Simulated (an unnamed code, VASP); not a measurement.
## Cu2O (Cuprite): VASP beside the unnamed code

The input INCAR:

```
SYSTEM = Cu2O
ALGO = Fast
EDIFF = 1E-7
ENCUT = 520
GGA = PE
ISIF = 2
ISMEAR = 0
LASPH = .TRUE.
LCHARG = .FALSE.
LREAL = .FALSE.
LWAVE = .FALSE.
NBANDS = 37
NELM = 100
PREC = Accurate
SIGMA = 0.012
```

Contents of KPOINTS:

```
k-points
0
G
  6 6 6
  0 0 0
```

The input POSCAR:

```
Cu2O
1.0
    4.2600000000      0.0000000000      0.0000000000
    0.0000000000      4.2600000000      0.0000000000
    0.0000000000      0.0000000000      4.2600000000
Cu O
4 2
Direct
    0.7500000000      0.2500000000      0.7500000000
    0.7500000000      0.7500000000      0.2500000000
    0.2500000000      0.7500000000      0.7500000000
    0.2500000000      0.2500000000      0.2500000000
    0.5000000000      0.5000000000      0.5000000000
    0.0000000000      0.0000000000      0.0000000000
```

Contents of input.yaml:

```yaml
crystal:
  lattice:
    - [4.26, 0.0, 0.0]
    - [0.0, 4.26, 0.0]
    - [0.0, 0.0, 4.26]
  atoms:
    - { symbol: Cu, position: [0.75, 0.25, 0.75] }
    - { symbol: Cu, position: [0.75, 0.75, 0.25] }
    - { symbol: Cu, position: [0.25, 0.75, 0.75] }
    - { symbol: Cu, position: [0.25, 0.25, 0.25] }
    - { symbol: O, position: [0.5, 0.5, 0.5] }
    - { symbol: O, position: [0.0, 0.0, 0.0] }
hamiltonian:
  xc: pbe
  pseudopotentials: { kind: paw }
kpoints:
  mp_grid: { grid: [6, 6, 6] }
scf:
  occupations: { method: gaussian, width: 0.012 }
output:
  forces: true
  stress: true
  eigenvalues: true
  write_density: true
  write_potential: true
  elf: true
  volumetric_format: npy
```

Alike in both runs: task single point; functional PBE; k mesh 6 × 6 × 6; occupations gaussian, width 0.012 eV; no spin polarisation.

|  | VASP | unnamed code |
| --- | --- | --- |
| version | VASP 6.6.1 | unnamed code |
| potentials or method | VASP PAW PBE potentials, release 64 (Cu, O) | unnamed-code PAW |
| plane-wave cutoff (eV) | 520 | 420 |
| valence electrons in the cell | 56 | 88 |

The unnamed code gave:

```
gap on the k mesh at the Fermi level (eV) : 0.53
least direct gap on the mesh (eV)         : 0.53
pressure (GPa)                            : 3.2
```

Task: Which values does VASP return?

Result: gap on the k mesh at the Fermi level (eV): 0.54; least direct gap on the mesh (eV): 0.54; pressure (GPa): 4.1.

The two sets of potentials don't hold the same shells in valence.

Caveats: the pressure holds a Pulay correction of +0.4 GPa for the finite cutoff (unnamed code). A k mesh can miss the band edges. Expect the measured gap to be larger: semilocal functionals such as PBE lack the derivative discontinuity.

Run times:

|  | VASP | unnamed code |
| --- | --- | --- |
| wall time | not given | 6.1 s |
| run on | 1 core | 2 threads |
| processor | Intel Xeon 6975P-C (Granite Rapids) | Intel Xeon at 2.5 GHz (Skylake/Cascade Lake) |
| launch command | `mpirun -np 1 vasp_std > vasp.out` | `dft run input.yaml --threads 2 --pin off --max-ram 5632MiB --backend cpu --events-out ev --progress --plain --runs-dir out` |

Each time is that of a single run on a shared host, so it is rough. A time includes anything else that the run computed. The unnamed code was a development build. These times show the scale of the cost.
